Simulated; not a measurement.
**CoReO₄: which magnetic state is lowest?**

The calculation used an electronic-structure code, DFT PBE, scalar-relativistic, plane waves, PAW.

```cif
data_structure
_symmetry_space_group_name_H-M 'P 1'
_symmetry_Int_Tables_number 1
_cell_length_a 4.5976
_cell_length_b 4.5976
_cell_length_c 2.8687
_cell_angle_alpha 90.000
_cell_angle_beta 90.000
_cell_angle_gamma 92.701
_cell_volume 60.57
loop_
_atom_site_label
_atom_site_type_symbol
_atom_site_fract_x
_atom_site_fract_y
_atom_site_fract_z
_atom_site_occupancy
Co1 Co 0.00000 0.00000 0.00000 1
Re1 Re 0.50000 0.50000 0.50000 1
O1 O 0.71010 0.28990 0.00000 1
O2 O 0.20227 0.20227 0.50000 1
O3 O 0.28990 0.71010 0.00000 1
O4 O 0.79773 0.79773 0.50000 1
```

* plane-wave cutoff: 420 eV
* Γ-centred k-mesh: 8×8×12
* occupation rule: Gaussian smearing, 0.1 eV
* list of starting moments (μB, in atom order): 4.5 0 0 0 0 0
* check for lower electronic states after the SCF: off

All runs keep this geometry, which isn't relaxed for the lowest state (largest force there 0.187 eV/Å, pressure -4.2 GPa) and needn't be a stable compound; relaxing each order can shift differences of a few meV. No Hubbard U is used, and semilocal functionals often make open-shell oxides metallic. Site moments are spin moments in atom-centred spheres that scale with the neighbour distance. The states are those that the runs reached from these starts; a lower one can exist. No antiferromagnetic start is among these.

| start | ends | energy above lowest (meV/atom) | site moments (μB) | gap on mesh (eV) | P (GPa) |
| --- | --- | --- | --- | --- | --- |
| no spin | non-magnetic | 0.00 | none over 0.05 | metal | -4.2 |
| large parallel starting moments | non-magnetic | 0.00 | none over 0.05 | metal | -4.2 |

Cost: 2 runs of about 1.2 core-minutes in all, on Intel Xeon Platinum 8581C (Emerald Rapids) (shared hosts).